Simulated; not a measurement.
Space group Pm-3m (No. 221). a = 3.997 Å, b = 3.997 Å, c = 3.997 Å, α = 90.00°, β = 90.00°, γ = 90.00°
```json
{"atom": "Sr", "site": "1b", "symmetry": "m-3m", "x": "0.5000", "y": "0.5000", "z": "0.5000"}
{"atom": "Mo", "site": "1a", "symmetry": "m-3m", "x": "0.0000", "y": "0.0000", "z": "0.0000"}
{"atom": "O", "site": "3d", "symmetry": "4/mm.m", "x": "0.5000", "y": "0.0000", "z": "0.0000"}
```

Equation of state of this SrMoO$_{3}$ structure (not necessarily the ground state), with shape and atoms relaxed at each volume where symmetry leaves them free. It has no gap at any of these volumes. Computed with an electronic-structure code, DFT PBE, scalar-relativistic, plane waves, PAW.

Cutoff 420 eV; k points 10×10×10 on the computed 5-atom cell (Γ-centred); Gaussian smearing, width 0.10 eV; no spin polarisation.

```
V (Å³/atom) E − E(largest V) (meV/atom) P (GPa)
     11.236                        71.42    31.19
     11.619                         8.98    21.36
     12.002                       -31.83    13.05
     12.385                       -54.30     6.00
     12.768                       -61.28     0.02
     13.151                       -55.04    -5.05
     13.534                       -37.64    -9.34
     14.045                         0.00   -14.06
```

Fit a third-order Birch–Murnaghan equation to E(V).

V0 = 12.77 Å³/atom, B0 = 183 GPa, B0' = 4.5.

Spin polarisation was left out, and a magnetic state may lie lower.

Symmetry holds off the tilts and polar distortions that many cubic perovskites undergo.

Wall-clock times with 5 atoms in the input, where recorded: PBE single point (7 runs), 4.3 to 7.2 s each; PBE cell relaxation, 19 s. They ran on one thread of Arm Neoverse V2. Launch command: `dft run input.yaml --threads 1 --pin off --max-ram 2560MiB --backend cpu --events-out ev --progress --plain --runs-dir out`. The times give a sense of scale, and aren't a controlled comparison. The hosts were shared, so the times are rough. The program was a development build.
